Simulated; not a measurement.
## Formation energy of LiRh

Method: PBE with spin–orbit coupling; two-component spinors; PAW, 420 eV, 14×14×8 k-mesh, Gaussian smearing of 0.05 eV. The datasets are the program's generated set soft_2.

The chain of runs began from a structure of the Materials Project database, expanded in volume; all values here are this work's own. Such entries can be computed or ordered models and not known phases.

Symmetry: P-6m2, No. 187, hexagonal system. The conventional cell has a = 2.665 Å, b = 2.665 Å, c = 4.363 Å, α = 90.00°, β = 90.00°, γ = 120.00°. Li (site symmetry -6m2) is surrounded by 6 Li at 2.66 Å and 6 Rh at 2.67 Å. Rh (site symmetry -6m2) is surrounded by 6 Rh at 2.66 Å and 6 Li at 2.67 Å. (Shells end 15 % past the nearest neighbour.)

The elements were computed in their standard states with the same datasets, cutoff and functional. Absolute energies hang on the potentials; compare differences alone.

Energy of the relaxed cell (2 atoms, smearing extrapolated to zero): -6609.747 eV. Elements, in eV/atom: Li -204.686, Rh -6404.701.

Problem. What is the formation energy?

Solution. [-6609.747 − (1 × -204.686 + 1 × -6404.701)] / 2 = -0.18 eV/atom, or -17 kJ per mole of atoms.

The value is for 0 K, without zero-point energy. A negative value shows stability against the elements alone, not against other compounds or structures.

The run behind this (2 atoms in its input, 2 SCF iterations) took 26 s of wall time on 4 threads of Arm Neoverse V2, with a peak memory of 0.71 GiB. Command: `dft run input.yaml --threads 4 --pin off --max-ram 7168MiB --backend cpu --events-out ev --progress --plain --runs-dir out`. The host was shared with other jobs. The program was a development build.
